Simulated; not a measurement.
CdTe:

```
Te Cd
1.0
     4.63327    0.00000    0.00000
    -2.31663    4.01253    0.00000
     0.00000    0.00000    7.60243
Te Cd
2 2
Direct
  0.66667 0.33333 0.87464
  0.33333 0.66667 0.37464
  0.66667 0.33333 0.50036
  0.33333 0.66667 0.00036
```

Measurements of this composition are mostly on another form, of space group No. 216.

Base run:

- Program: an electronic-structure code
- Functional: PBEsol
- Potentials or basis: all-electron LAPW, inner shells corrected to Dirac's equation
- Cutoff: 227 eV (chosen from the basis error)
- Basis error allowed: 0.002 eV/atom
- k mesh: 7 × 7 × 4
- Occupations: fermi-dirac, width 0.05 eV
- Spin: no spin polarisation

Its results: band gap on the k mesh 0.59 eV, direct; pressure -1.2 GPa.

Problem. The run is repeated on the same cell with these changes: potentials or basis from all-electron LAPW, inner shells corrected to Dirac's equation to all-electron LAPW, non-relativistic. What comes out?

Solution. Band gap on the k mesh 1.73 eV, direct; pressure 0.3 GPa.

Caveats: spin-orbit coupling is left out, which moves the levels of the heavy elements; relativity is left out, which matters for the heavier elements (some runs).

Of two timed runs behind this (PBEsol band structure; inputs of 4 atoms), the shorter took 74 s of wall time and the longer 81 s, on 2 threads of Intel Xeon at 2.5 GHz (Skylake/Cascade Lake). The hosts were shared, so the times are rough. The program was a development build.
